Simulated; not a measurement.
Crystal: TiAu.

```
Au Ti
1.0
     2.98648    0.00000    0.00000
    -1.49324    2.58636    0.00000
     0.00000    0.00000    4.55402
Au Ti
1 1
Direct
  0.33333 0.66667 0.50000
  0.00000 0.00000 0.00000
```

Measurements of this composition are mostly on another form, of space group No. 51.

| Property | Result |
| --- | --- |
| Program | unnamed code |
| Task | single point |
| Functional | PBEsol |
| Potentials or basis | built-in PAW |
| Cutoff | 420 eV (not typed: the program's choice for these potentials) |
| k mesh | 10 × 10 × 6 |
| Occupations | fermi-dirac, width 0.05 eV |
| Spin | no spin polarisation |

On this cell: pressure -7.3 GPa; largest force under 0.003 eV/Å; band gap on the k mesh none (metal or under the smearing width).

The same run follows on a disturbed copy (atoms moved at random, drawn with an rms of 0.05 Å):

```
CELL_PARAMETERS angstrom
2.98648 0.00000 0.00000
-1.49324 2.58636 0.00000
0.00000 0.00000 4.55402
ATOMIC_POSITIONS crystal
Au 0.32064 0.65722 0.50385
Ti 0.01452 0.01342 0.99395
```

Q: What changes?

A: The energy (extrapolated to zero smearing) moves by +5.7 meV/atom; pressure -7.0 GPa; largest force 0.277 eV/Å; band gap on the k mesh none (metal or under the smearing width).

Forces in eV/Å, atoms in the order of the input:
```
Au   0.091  0.128 -0.228
Ti  -0.091 -0.128  0.229
```

Stress tensor (GPa, compression positive):
```
-7.68 -0.63 -0.07
-0.63 -6.16 -0.12
-0.07 -0.12 -7.27
```

Caveats: the PAW data sets come from PBE, with cores solved anew for the run's functional, which leaves a small shift of forces and pressure.

Time and hardware: of two timed runs behind this (PBEsol single point; inputs of 2 atoms), the shorter needed 2.2 s of wall time and the longer 11 s, on one thread of Intel Xeon at 2.3 GHz. Launch command: `dft run input.yaml --threads 1 --pin off --max-ram 3584MiB --backend cpu --events-out ev --progress --plain --runs-dir out`. The hosts were shared with other jobs. The program was a development build.
